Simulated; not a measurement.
Relax this structure to zero stress and force, keeping its symmetry:

```cif
data_structure
_symmetry_space_group_name_H-M 'C2/m'
_symmetry_Int_Tables_number 12
_cell_length_a 10.2390
_cell_length_b 3.6319
_cell_length_c 8.3330
_cell_angle_alpha 90.000
_cell_angle_beta 120.070
_cell_angle_gamma 90.000
_cell_volume 268.17
loop_
_atom_site_label
_atom_site_type_symbol
_atom_site_symmetry_multiplicity
_atom_site_Wyckoff_symbol
_atom_site_fract_x
_atom_site_fract_y
_atom_site_fract_z
_atom_site_occupancy
Nb1 Nb 4 i 0.84300 0.00000 0.30400 1
Sb1 Sb 4 i 0.64200 0.50000 0.02700 1
Sb2 Sb 4 i 0.09600 0.50000 0.39300 1
```

Theory: DFT r2SCAN, scalar-relativistic, plane waves, PAW.

Cutoff 500 eV; k points 10×10×6 on the computed 6-atom cell (Γ-centred); Gaussian smearing, width 0.10 eV; no spin polarisation.

Task: What does it relax to?

Result: The volume increases by 0.56 Å³/atom to 22.91 Å³/atom, and the energy falls by 16.4 meV/atom. Final structure:
```cif
data_structure
_symmetry_space_group_name_H-M 'C2/m'
_symmetry_Int_Tables_number 12
_cell_length_a 10.2829
_cell_length_b 3.6772
_cell_length_c 8.4008
_cell_angle_alpha 90.000
_cell_angle_beta 120.077
_cell_angle_gamma 90.000
_cell_volume 274.88
loop_
_atom_site_label
_atom_site_type_symbol
_atom_site_symmetry_multiplicity
_atom_site_Wyckoff_symbol
_atom_site_fract_x
_atom_site_fract_y
_atom_site_fract_z
_atom_site_occupancy
Nb1 Nb 4 i 0.84816 0.00000 0.30929 1
Sb1 Sb 4 i 0.64891 0.50000 0.03564 1
Sb2 Sb 4 i 0.09549 0.50000 0.39077 1
```

Course of the relaxation (steps run on the plane waves of an earlier cell, and the basis is chosen afresh near the end, so energy and pressure can step there; trial steps that raised the energy were taken back; energies are free energies):

```tsv
step	E − E_final (meV/atom)	largest force component (eV/Å)	P (GPa)	V (Å³/atom)
1	16.4	0.514	2.78	22.35
2	50.7	0.988	-2.71	23.75
3	1.7	0.221	-0.77	23.11
4	2.9	0.273	-0.09	22.87
5	0.1	0.014	-0.06	22.93
6	0.1	0.003	0.01	22.91
7	0.0	0.003	0.01	22.91
```

Cost: 1 run of about 17 core-minutes, on Intel Xeon Platinum 8259CL (Skylake/Cascade Lake) (shared hosts).